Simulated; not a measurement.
# Two states of CrF₂

```
CELL_PARAMETERS angstrom
4.67300 4.65918 0.00000
4.67300 -4.65918 0.00000
-0.39183 0.00000 3.43905
ATOMIC_POSITIONS crystal
Cr 0.00000 0.00000 0.00000
Cr 0.50000 0.50000 0.00000
Cr 0.00000 0.50000 0.50000
Cr 0.50000 0.00000 0.50000
F 0.29700 0.00000 0.04400
F 0.79700 0.50000 0.04400
F 0.00000 0.20300 0.45600
F 0.50000 0.70300 0.45600
F 0.20300 0.50000 0.95600
F 0.70300 0.00000 0.95600
F 0.00000 0.79700 0.54400
F 0.50000 0.29700 0.54400
```

Level: r2SCAN, with U_eff = 1.81 eV on Cr d (all-electron-ortho-atomic projectors); 500 eV; 3×3×5 Γ-centred mesh; fermi-dirac occupations (width 0.0119 eV); the program, fixed geometry.

State A: Cr1 up, Cr2 down, Cr3 up, Cr4 down (collinear spin). State B: Cr1 up, Cr2 up, Cr3 up, Cr4 up (collinear spin).

Q: Compare the two self-consistent states.

A: They are level within 1 meV an atom.

```tsv
state	free energy (meV/atom)	largest moment in a small sphere (μB)	net moment (μB/cell)	gap on mesh (eV)	pressure (GPa)	largest force (eV/Å)
A	0.7	3.09	0.00	2.54	5.0	0.21
B	0.0	3.09	16.00	2.35	5.1	0.21
```

Origin: a database entry at a rescaled volume. Caveats: an odd or shifted mesh can miss the band edges, so this level's true gap may be smaller.

Of two timed runs behind this (inputs of 12 atoms), the shorter took 59 s of wall time and the longer 65 s, on 2 threads (processor not recorded). The program was a development build.
